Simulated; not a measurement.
## BaCd2As2 under changes of volume

One of the cells (27.940 Å³/atom); the others are scaled copies at fixed shape and fractional positions:

```xyz
5
Lattice="4.5605 0.0000 0.0000 -2.2802 3.9495 0.0000 0.0000 0.0000 7.7563" Properties=species:S:1:pos:R:3 pbc="T T T"
Ba    0.0000    0.0000    0.0000
Cd    0.0000    2.6330    4.8787
Cd    2.2802    1.3165    2.8776
As    0.0000    2.6330    2.0542
As    2.2802    1.3165    5.7021
```

The cell is a database's computed one.

| Item | Value |
| --- | --- |
| Program | unnamed code |
| Functional | PBE |
| Potentials or basis | built-in PAW |
| Cutoff | 420 eV (not typed: the program's choice for these potentials) |
| k mesh | 7 × 7 × 4 |
| Occupations | fermi-dirac, width 0.05 eV |
| Spin | no spin polarisation |

```csv
volume (Å³/atom),energy over the lowest point (meV/atom),pressure (GPa),gap on the mesh (eV),largest force (eV/Å)
26.264,24.00,4.1,0.41,0.351
26.823,11.98,2.8,0.35,0.280
27.381,4.27,1.6,0.29,0.216
27.940,0.41,0.6,0.23,0.156
28.499,0.00,-0.3,0.18,0.102
29.058,?,?,?,?
29.617,8.10,-1.9,0.07,0.008
```

Q: What does the run at 29.058 Å³/atom give?

A: Energy over the lowest point 2.67 meV/atom; pressure -1.2 GPa; gap on the mesh 0.12 eV; largest force 0.051 eV/Å.

Worked out: A Birch-Murnaghan fit of order 3 (a polynomial in V^(-2/3)) to the other rows has its minimum at 28.29 Å³/atom with B0 = V·E''(V) = 47 GPa and B' = 4.6 at fixed shape and positions, which overstates the stiffness. It gives 2.67 meV/atom at 29.058 Å³/atom, against the run's 2.67, and -dE/dV = -1.2 GPa, against -1.2.

Energies are extrapolated to zero smearing.

Caveats: odd divisions of the mesh miss points on the zone boundary, where band edges often lie, so the gap on the mesh can be too wide; spin-orbit coupling is left out, which moves the levels of the heavy elements.

A mesh can miss the band edges.

Timing: 7 timed runs behind this (PBE single point; inputs of 5 atoms) took 1.8 to 2.5 s of wall time each (median 1.9 s), on 2 threads of AMD EPYC 9B45 (Zen 5). Launch command: `dft run input.yaml --threads 2 --pin off --max-ram 5120MiB --backend cpu --events-out ev --progress --plain --runs-dir out`. The hosts were shared, and the program was a development build.
